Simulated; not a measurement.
**One structure, 3 elements: MnNi3, MnPd3, MnPt3**

Plane-wave DFT with scalar-relativistic PAW potentials, cutoff 500 eV, Γ-centred meshes chosen by cell and gap, Gaussian smearing with energies taken to zero width. Every cell was relaxed (cell and atoms) in a run of its own, within the symmetry of its start. Functional: r2SCAN.

All members share space group Pm-3m and the same sites; only the element on one set of sites changes (Ni, Pd, Pt). Members needn't be the stable form of their composition. Energies over the elements, where given, are against the elements' standard states in the same functional (H₂, N₂, O₂ and halogens uncorrected, Hg as a solid). The first member:

Space group Pm-3m (No. 221). a = 3.549 Å, b = 3.549 Å, c = 3.549 Å, α = 90.00°, β = 90.00°, γ = 90.00°
```
atom site symmetry x y z
  Mn    1a m-3m  0.0000  0.0000  0.0000
  Ni    3c    4/mm.m  0.0000  0.5000  0.5000
```

Problem. How do size, gap and binding change down the group?

Solution.
| compound | V (Å³/atom) | a (Å) | energy over elements (eV/atom) | largest moment (μB) |
| --- | --- | --- | --- | --- |
| MnNi3 | 11.18 | 3.549 | -0.230 | 3.55 |
| MnPd3 | 14.85 | 3.902 | -0.389 | 4.18 |
| MnPt3 | 14.94 | 3.909 | -0.540 | 4.06 |

Over the series the volume grows at each step down the group; all are metallic on the mesh; binding against the elements strengthens. Pt is hardly larger than Pd here (14.94 against 14.85 Å³/atom), as one expects from the lanthanide contraction and relativistic shrinking of 6s.

The state reached may not be the lowest one. Spin-orbit coupling is left out, which matters for the bands of heavy elements. Only parallel moments were tried here. Magnetic cells started from one order each; another order can shift an energy by tens of meV per atom.

Time and hardware: 7 timed runs behind this needed 7.5 s to 9.7 min of wall time each (median 5.1 min), on 1 to 8 threads of Arm Neoverse V1 or Intel Xeon Platinum 8259CL (Skylake/Cascade Lake), where recorded. Launch command of the longest: `dft run input.yaml --threads 1 --pin off --max-ram 2560MiB --backend cpu --events-out ev --progress --plain --runs-dir out`. Some hosts were shared, and the program was a development build.
